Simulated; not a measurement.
# A run on LiBi that went wrong

The input below was meant for crystalline LiBi, with PBE, plane waves and PAW.

```yaml
crystal:
  lattice:
    - [3.32059003, 0.0, 0.0]
    - [0.0, 3.32059003, 0.0]
    - [0.0, 0.0, 4.31978816]
  atoms:
    - { symbol: Li, position: [0.5, 0.5, 0.5] }
    - { symbol: Bi, position: [0.0, 0.0, 0.0] }
basis:
  ecutwfc: 420
kpoints:
  mp_grid: { grid: [1, 1, 1] }
hamiltonian:
  xc: pbe
scf:
  occupations: { method: gaussian, width: 0.1 }
output:
  forces: true
  stress: true
  eigenvalues: true
```

Output, shortened (HF is the Harris–Foulkes energy, dr2 the density residual in eV):

```text
Pseudopotential: Bi, paw, valence charge 15, recommended cutoff 420 eV (normal)
Crystal: 2 atoms, lattice volume = 47.631 Å³
Basis set: ecut = 420 eV, 935 PW (Γ), exchange–correlation on 48×48×60 points (8 copies of the dense FFT grid, shifted against one another)
Bands: 13, of which v1, the nominal top of the filled ones, is band 9 counted from 1 (8 counted from 0)
Symmetry: 16 space group operations
Space group: P4/mmm (ITA 123), of the structure as read, at distance tolerance 3.6e-5 Å
k-points: 1
Initial density: superposition of atomic densities, corrected by the library's trained network
SCF iter   1: HF=-12597.025561 eV  Δρ=5.48e-2  dr2=5.36e0
SCF iter   2: HF=-12596.557379 eV  Δρ=5.40e-2  dr2=4.21e0
SCF iter   3: HF=-12595.464750 eV  Δρ=1.39e-2  dr2=3.00e-1
SCF iter   4: HF=-12595.890812 eV  Δρ=4.04e-2  dr2=2.51e0  recentre
   ...
SCF iter  13: HF=-12595.473699 eV  Δρ=1.19e-4  dr2=2.14e-5
SCF iter  14: HF=-12595.473613 eV  Δρ=2.46e-6  dr2=3.52e-9
SCF iter  15: F=-12595.473613 eV  HF=-12595.473613 eV  Δρ=9.28e-7  dr2=7.83e-10
SCF 1 converged in 15 iterations: F = -12595.473613 eV  dr2 = 7.83e-10
SCF converged after 15 iterations
Free energy (F): -12595.473613 eV
E sigma→0 (E₀):  -12595.397757 eV
Entropy (-TS):   -0.151713 eV (-75.857 meV/atom)
Fermi energy:    10.263356 eV
--- Forces (eV/Å), atoms counted from 1 ---
  atom   1  Li    -0.00000000     0.00000000     0.00000000
  atom   2  Bi    -0.00000000     0.00000000     0.00000000
--- Stress (GPa, compression-positive) ---
      -19.443906       0.000000       0.000000
        0.000000     -19.443906       0.000000
        0.000000       0.000000      67.845694
  P = ⅓ Tr σ = 9.6526 GPa (96.526 kbar)
```

Question: What is the cause?
A. No empty bands beside a smearing
B. An unconverged density accepted at the iteration limit
C. One k-point for a metal
D. Lattice vectors converted from bohr twice
E. An atom left out of the cell, with fixed occupations

Answer: C. One point can't sample a Fermi surface. The cure is a converged mesh.

Mended input, as a difference:

```diff
 kpoints:
-  mp_grid: { grid: [1, 1, 1] }
+  mp_grid: { grid: [12, 12, 10] }
```

Result of the mended run: a pressure of 0.63 GPa, no gap. The faulty run's energy lay 3.30 eV per atom higher.

Time and hardware: of two timed runs behind this (PBE single point; inputs of 2 atoms), the shorter took 0.73 s of wall time and the longer 6.7 s, on 2 threads (processor not recorded). The program was a development build.
